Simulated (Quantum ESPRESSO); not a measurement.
# HfS2 (P-3m1) in Quantum ESPRESSO: a series of runs

Aim: see how the results for HfS2 move with the level of theory and the settings. Levels: RPBE, WC, AM05, BLYP. Tasks: phonons.

Program: Quantum ESPRESSO 7.5. These are calculated values, not measurements. Logs are shortened: lines on timing, memory, paths and dates and some standing lists are left out, and cuts for length are marked.

### 1 Starting point

The structure is trigonal, space group P-3m1 (No. 164). The conventional cell has a = 3.640 Å, b = 3.640 Å, c = 6.056 Å, α = 90.00°, β = 90.00°, γ = 120.00°. Around Hf (site symmetry -3m) lie 6 S at 2.54 Å. Around S (site symmetry 3m) lie 3 Hf at 2.54 Å.

The cell is a database's computed one.

### 2 Phonons, RPBE

Contents of pw.in:

```
&CONTROL
  calculation = 'scf'
  prefix = 'pwscf'
  outdir = './tmp'
  pseudo_dir = './pseudo'
  tprnfor = .true.
  tstress = .true.
  disk_io = 'low'
/
&SYSTEM
  ibrav = 0
  nat = 3
  ntyp = 2
  ecutwfc = 58
  nbnd = 19
  input_dft = 'rpbe'
  occupations = 'smearing'
  smearing = 'fd'
  degauss = 0.00367493
/
&ELECTRONS
  conv_thr = 6d-10
  electron_maxstep = 120
  mixing_beta = 0.5
/
ATOMIC_SPECIES
Hf   178.4900 Hf.upf
S     32.0600 S.upf
CELL_PARAMETERS angstrom
   3.6396641800    0.0000000000    0.0000000000
  -1.8198320900    3.1520416411    0.0000000000
   0.0000000000    0.0000000000    6.0555624700
ATOMIC_POSITIONS crystal
Hf     0.0000000000    0.0000000000    0.0000000000
S      0.3333333333    0.6666666667    0.2360479500
S      0.6666666667    0.3333333333    0.7639520500
K_POINTS automatic
6 6 4 0 0 1
```

Contents of relax.in:

```
&CONTROL
  calculation = 'relax'
  prefix = 'pwscf'
  outdir = './tmp'
  pseudo_dir = './pseudo'
  tprnfor = .true.
  tstress = .true.
  disk_io = 'low'
  nstep = 40
  forc_conv_thr = 0.0001
  etot_conv_thr = 1d-06
/
&SYSTEM
  ibrav = 0
  nat = 3
  ntyp = 2
  ecutwfc = 58
  nbnd = 19
  input_dft = 'rpbe'
  occupations = 'smearing'
  smearing = 'fd'
  degauss = 0.00367493
/
&ELECTRONS
  conv_thr = 6d-10
  electron_maxstep = 120
  mixing_beta = 0.5
/
&IONS
  ion_dynamics = 'bfgs'
/
ATOMIC_SPECIES
Hf   178.4900 Hf.upf
S     32.0600 S.upf
CELL_PARAMETERS angstrom
   3.6396641800    0.0000000000    0.0000000000
  -1.8198320900    3.1520416411    0.0000000000
   0.0000000000    0.0000000000    6.0555624700
ATOMIC_POSITIONS crystal
Hf     0.0000000000    0.0000000000    0.0000000000
S      0.3333333333    0.6666666667    0.2360479500
S      0.6666666667    0.3333333333    0.7639520500
K_POINTS automatic
6 6 4 0 0 1
```

Contents of scf2.in:

```
&CONTROL
  calculation = 'scf'
  prefix = 'pwscf'
  outdir = './tmp'
  pseudo_dir = './pseudo'
  tprnfor = .true.
  tstress = .true.
  disk_io = 'low'
/
&SYSTEM
  ibrav = 0
  nat = 3
  ntyp = 2
  ecutwfc = 58
  nbnd = 19
  input_dft = 'rpbe'
  occupations = 'fixed'
/
&ELECTRONS
  conv_thr = 1d-13
  electron_maxstep = 120
  mixing_beta = 0.5
  startingpot = 'file'
  startingwfc = 'file'
/
ATOMIC_SPECIES
Hf   178.4900 Hf.upf
S     32.0600 S.upf
CELL_PARAMETERS angstrom
   3.6396641800    0.0000000000    0.0000000000
  -1.8198320900    3.1520416411    0.0000000000
   0.0000000000    0.0000000000    6.0555624700
ATOMIC_POSITIONS crystal
Hf     0.0000000000    0.0000000000    0.0000000000
S      0.3333333333    0.6666666667    0.2395325021
S      0.6666666667    0.3333333333    0.7604674979
K_POINTS automatic
6 6 4 0 0 1
```

Contents of ph.in:

```
phonons of HfS2
&INPUTPH
  prefix = 'pwscf'
  outdir = './tmp'
  tr2_ph = 1d-16
  fildyn = 'dyn'
  niter_ph = 60
  alpha_mix(1) = 0.7
  epsil = .true.
/
0.0000000000 0.0000000000 0.0000000000
```

Contents of dynmat.in:

```
&INPUT
  fildyn = 'dyn'
  asr = 'crystal'
  lperm = .true.
  filout = 'dynmat.disp'
  fileig = 'dynmat.eig'
/
```

Contents of dynmat_lo.in:

```
&INPUT
  fildyn = 'dyn'
  asr = 'crystal'
  filout = 'dynmat_lo.disp'
  fileig = 'dynmat_lo.eig'
  q(1) = 0
  q(2) = 0
  q(3) = 1
/
```

Potentials or basis: PseudoDojo 0.4.1 SR PBE standard.

Started as:

```console
$ OMP_NUM_THREADS=1 pw.x -in pw.in > pw.out
$ OMP_NUM_THREADS=1 pw.x -in relax.in > relax.out
$ OMP_NUM_THREADS=1 pw.x -in scf2.in > scf2.out
$ OMP_NUM_THREADS=1 ph.x -in ph.in > ph.out
$ OMP_NUM_THREADS=1 dynmat.x -in dynmat.in > dynmat.out
$ OMP_NUM_THREADS=1 dynmat.x -in dynmat_lo.in > dynmat_lo.out
```

pw.out:

```text
This program is part of the open-source Quantum ESPRESSO suite
     for quantum simulation of materials; please cite
         "P. Giannozzi et al., J. Phys.:Condens. Matter 21 395502 (2009);
         "P. Giannozzi et al., J. Phys.:Condens. Matter 29 465901 (2017);
         "P. Giannozzi et al., J. Chem. Phys. 152 154105 (2020);
     in publications or presentations arising from this work. More details at

     IMPORTANT: XC functional enforced from input :
     Exchange-correlation= RPBE
                           (   1   4  44   4   0   0   0)
     Any further DFT definition will be discarded
     Please, verify this is what you really want

     Message from routine setup:
     using ibrav=0 with symmetry is DISCOURAGED, use correct ibrav instead

     G-vector sticks info
     --------------------
     sticks:   dense  smooth     PW     G-vecs:    dense   smooth      PW
     Sum         757     757    223                27991    27991    4453

     Using Slab Decomposition

     bravais-lattice index     =            0
     lattice parameter (alat)  =       6.8780  a.u.
     unit-cell volume          =     468.8181 (a.u.)^3
     number of atoms/cell      =            3
     number of atomic types    =            2
     number of electrons       =        24.00
     number of Kohn-Sham states=           19
     kinetic-energy cutoff     =      58.0000  Ry
     charge density cutoff     =     232.0000  Ry
     scf convergence threshold =      6.0E-10
     mixing beta               =       0.5000
     number of iterations used =            8  plain     mixing
     Exchange-correlation= RPBE
                           (   1   4  44   4   0   0   0)

     celldm(1)=   6.877968  celldm(2)=   0.000000  celldm(3)=   0.000000
     celldm(4)=   0.000000  celldm(5)=   0.000000  celldm(6)=   0.000000

     crystal axes: (cart. coord. in units of alat)
               a(1) = (   1.000000   0.000000   0.000000 )
               a(2) = (  -0.500000   0.866025   0.000000 )
               a(3) = (   0.000000   0.000000   1.663770 )

     reciprocal axes: (cart. coord. in units 2 pi/alat)
               b(1) = (  1.000000  0.577350 -0.000000 )
               b(2) = (  0.000000  1.154701  0.000000 )
               b(3) = (  0.000000 -0.000000  0.601045 )

     PseudoPot. # 1 for Hf read from file:
     Hf.upf
     Pseudo is Norm-conserving + core correction, Zval = 12.0
     Generated using ONCVPSP code by D. R. Hamann
     Using radial grid of 1656 points,  8 beta functions with:
                l(1) =   0
                l(2) =   0
                l(3) =   1
                l(4) =   1
                l(5) =   2
                l(6) =   2
                l(7) =   3
                l(8) =   3

     PseudoPot. # 2 for S  read from file:
     S.upf
     Pseudo is Norm-conserving + core correction, Zval =  6.0
     Generated using ONCVPSP code by D. R. Hamann
     Using radial grid of 1146 points,  6 beta functions with:
                l(1) =   0
                l(2) =   0
                l(3) =   1
                l(4) =   1
                l(5) =   2
                l(6) =   2

     atomic species   valence    mass     pseudopotential
     Hf               12.00   178.49000     Hf( 1.00)
     S                 6.00    32.06000     S ( 1.00)

     12 Sym. Ops., with inversion, found

   Cartesian axes

     site n.     atom                  positions (alat units)
         1        Hf     tau(   1) = (   0.0000000   0.0000000   0.0000000  )
         2        S      tau(   2) = (  -0.0000000   0.5773503   0.3927294  )
         3        S      tau(   3) = (   0.5000000   0.2886751   1.2710402  )

     number of k points=    20  Fermi-Dirac smearing, width (Ry)=  0.0037
                       cart. coord. in units 2pi/alat
        k(    1) = (   0.0000000   0.0000000   0.0751306), wk =   0.0277778
        k(    2) = (   0.0000000   0.0000000   0.2253918), wk =   0.0277778
        k(    3) = (   0.0000000   0.1924501   0.0751306), wk =   0.0833333
        k(    4) = (   0.0000000   0.1924501   0.2253918), wk =   0.0833333
        k(    5) = (   0.0000000   0.3849002   0.0751306), wk =   0.0833333
        k(    6) = (   0.0000000   0.3849002   0.2253918), wk =   0.0833333
[... 12 lines left out ...]
        k(   19) = (  -0.1666667   0.4811252  -0.0751306), wk =   0.1666667
        k(   20) = (  -0.1666667   0.4811252  -0.2253918), wk =   0.1666667

     Dense  grid:    27991 G-vectors     FFT dimensions: (  36,  36,  60)

     Initial potential from superposition of free atoms

     starting charge      23.9981, renormalised to      24.0000
     Starting wfcs are   18 randomized atomic wfcs +    1 random wfcs

     Self-consistent Calculation

     iteration #  1     ecut=    58.00 Ry     beta= 0.50
     Davidson diagonalization with overlap
     ethr =  1.00E-02,  avg # of iterations =  5.2

     Threshold (ethr) on eigenvalues was too large:
     Diagonalizing with lowered threshold

     Davidson diagonalization with overlap
     ethr =  9.83E-04,  avg # of iterations =  1.1

     total energy              =    -157.36017738 Ry
     estimated scf accuracy    <       0.23371207 Ry
[... 19 lines left out ...]
     total energy              =    -157.41924741 Ry
     estimated scf accuracy    <       0.00094360 Ry

     iteration #  5     ecut=    58.00 Ry     beta= 0.50
     Davidson diagonalization with overlap
     c_bands:  1 eigenvalues not converged
     ethr =  3.93E-06,  avg # of iterations =  5.5

     total energy              =    -157.41935816 Ry
     estimated scf accuracy    <       0.00011410 Ry

     iteration #  6     ecut=    58.00 Ry     beta= 0.50
     Davidson diagonalization with overlap
     ethr =  4.75E-07,  avg # of iterations =  2.5
[... 25 lines left out ...]
     iteration # 10     ecut=    58.00 Ry     beta= 0.50
     Davidson diagonalization with overlap
     ethr =  9.74E-11,  avg # of iterations =  2.0

     End of self-consistent calculation

          k = 0.0000 0.0000 0.0751 (  3489 PWs)   bands (ev):

   -55.3283 -23.9326 -23.8189 -23.8189  -6.1627  -4.5827   2.4072   4.0592
     4.0592   6.5117   6.7259   6.7259   8.9074   8.9074   9.6652  12.4444
    12.4444  12.6830  12.8659
[... 27 lines left out ...]
   -55.3238 -23.9593 -23.9049 -23.8506  -5.1778  -4.6908   2.6178   3.3643
     4.3157   4.5194   5.7346   6.1441   8.2587  10.5792  10.9257  12.4268
    12.5774  13.6706  14.0302

          k = 0.0000-0.5774 0.0751 (  3500 PWs)   bands (ev):

   -55.3222 -24.0049 -23.8957 -23.8612  -4.9714  -4.5260   2.0489   3.8606
     4.3499   4.4697   5.2105   5.5796   8.1954  10.9560  10.9724  13.0927
    13.2159  13.7384  14.6538

          k = 0.0000-0.5774 0.2254 (  3492 PWs)   bands (ev):

   -55.3222 -24.0049 -23.8958 -23.8612  -5.0103  -4.4732   1.9854   3.5653
     4.2771   4.5359   5.6981   5.7702   8.1009  10.9471  10.9986  12.7946
    12.9295  13.6203  14.3047

          k = 0.1667 0.2887 0.0751 (  3488 PWs)   bands (ev):
[... 55 lines left out ...]
   -55.3238 -23.9593 -23.9049 -23.8506  -5.1108  -4.7735   2.7603   3.3752
     4.3596   4.6097   5.6519   5.7129   8.3164  10.5980  10.7645  12.7568
    12.9025  13.6244  14.5960

          k =-0.1667 0.4811-0.0751 (  3488 PWs)   bands (ev):

   -55.3222 -23.9808 -23.8964 -23.8854  -4.8476  -4.6651   2.5445   3.5663
     4.2471   4.5134   4.7766   5.3919   9.1193  10.3614  10.9215  12.3973
    13.6381  14.2891  15.2087

          k =-0.1667 0.4811-0.2254 (  3496 PWs)   bands (ev):

   -55.3222 -23.9807 -23.8964 -23.8854  -4.8658  -4.6424   2.4915   3.3591
     4.2685   4.6479   4.9179   5.5394   9.0026  10.2932  10.9477  12.4093
    13.7917  14.0944  14.6387

     the Fermi energy is     7.4157 ev

!    total energy              =    -157.41938610 Ry
     estimated scf accuracy    <          4.1E-10 Ry
     smearing contrib. (-TS)   =      -0.00000001 Ry
     internal energy E=F+TS    =    -157.41938609 Ry

     The total energy is F=E-TS. E is the sum of the following terms:
     one-electron contribution =     -60.03555992 Ry
     hartree contribution      =      37.12916438 Ry
     xc contribution           =     -41.39625005 Ry
     ewald contribution        =     -93.11674049 Ry

     convergence has been achieved in  10 iterations

     Forces acting on atoms (cartesian axes, Ry/au):

     atom    1 type  1   force =     0.00000000   -0.00000000    0.00000000
     atom    2 type  2   force =     0.00000000   -0.00000000    0.01022241
     atom    3 type  2   force =    -0.00000000    0.00000000   -0.01022241

     Total force =     0.014457     Total SCF correction =     0.000033

     Computing stress (Cartesian axis) and pressure

          total   stress  (Ry/bohr**3)                   (kbar)     P=       38.68
   0.00025018   0.00000000   0.00000000           36.80        0.00        0.00
   0.00000000   0.00025018   0.00000000            0.00       36.80        0.00
   0.00000000   0.00000000   0.00028849            0.00        0.00       42.44

=------------------------------------------------------------------------------=
   JOB DONE.
=------------------------------------------------------------------------------=
```

It took 11 min on 1 thread of Arm Neoverse V2, shared host; peak memory 0.09 GiB.

What came out:

```
Free energy                                             : -2141.8054 eV
Pressure after relaxing                                 : 2.7 GPa
Electronic dielectric tensor (diagonal)                 : 10.68, 10.68, 4.50
Born charges (mean of the diagonal)                     : Hf +5.26; S -2.74 e
Highest phonon frequency at Γ, LO-TO splitting left out : 324 cm⁻¹
Static dielectric tensor (diagonal)                     : 48.12, 48.12, 5.00
```

Step by step:
| step | energy change (eV) | largest force (eV/Å) | pressure (GPa) |
| --- | --- | --- | --- |
| 1 | 0.0000 | 0.2628 | 3.87 |
| 2 | -0.0025 | 0.1952 | 3.56 |
| 3 | -0.0044 | 0.1209 | 3.23 |
| 4 | -0.0055 | 0.0101 | 2.73 |
| 5 | -0.0055 | 0.0001 | 2.69 |

Final structure:
```xyz
3
Lattice="3.6397 0.0000 0.0000 -1.8198 3.1520 0.0000 0.0000 0.0000 6.0556" Properties=species:S:1:pos:R:3 pbc="T T T"
Hf    0.0000    0.0000    0.0000
S     0.0000    2.1014    1.4505
S     1.8198    1.0507    4.6051
```

Levels at points of the mesh, in eV from the valence-band top:
| k point | band 8 | band 9 | band 10 | band 11 | band 12 | band 13 | band 14 | band 15 | band 16 | band 17 |
| --- | --- | --- | --- | --- | --- | --- | --- | --- | --- | --- |
| (0.00, 0.00, 0.12) | -2.59 | -2.59 | -0.23 | 0.00 | 0.00 | 2.18 | 2.18 | 2.85 | 5.59 | 5.59 |

Phonon frequencies in cm⁻¹ (negative: imaginary):
| q point | frequencies |
| --- | --- |
| (0.000, 0.000, 0.000) | -1 1 1 143 143 252 252 304 324 |

Electronic dielectric tensor:
```
10.68  0.00  0.00
 0.00 10.68  0.00
 0.00  0.00  4.50
```

Born effective charge tensors (e):
atom 1, Hf
```
7.02 0.00 0.00
0.00 7.02 0.00
0.00 0.00 1.75
```
atom 2, S
```
-3.67  0.00  0.00
 0.00 -3.67  0.00
 0.00  0.00 -0.88
```
atom 3, S
```
-3.67  0.00  0.00
 0.00 -3.67  0.00
 0.00  0.00 -0.88
```

Optical modes at Γ, degenerate ones joined, polar ones without the macroscopic field:
| cm⁻¹ | components | symmetry | active in | IR intensity, summed ((D/Å)²/amu) |
| --- | --- | --- | --- | --- |
| 143 | 2 | Eu | IR | 49.59 |
| 252 | 2 | Eg | Raman | 0.00 |
| 304 | 1 | A2u | IR | 1.50 |
| 324 | 1 | A1g | Raman | 0.00 |

Zone-centre frequencies without and with the macroscopic field along z (cm⁻¹):
```csv
,optical modes in rising order
without,143 143 252 252 304 324
with the field,143 143 252 252 320 324
```

Static dielectric tensor, electrons and zone-centre modes:
```
48.12  0.00  0.00
 0.00 48.12  0.00
 0.00  0.00  5.00
```

Caveat: the mesh is thin for the dielectric tensor, Born charges and intensities, which usually come out too large; the potentials were made for another functional, which shifts forces and pressure; the Born charges break their sum rule by 0.21 e, a sign of too thin a mesh; this functional lacks dispersion, which binds the layers, so the pressure and a relaxed spacing across them are unreliable.

(Part 1 of 3 ends here.)
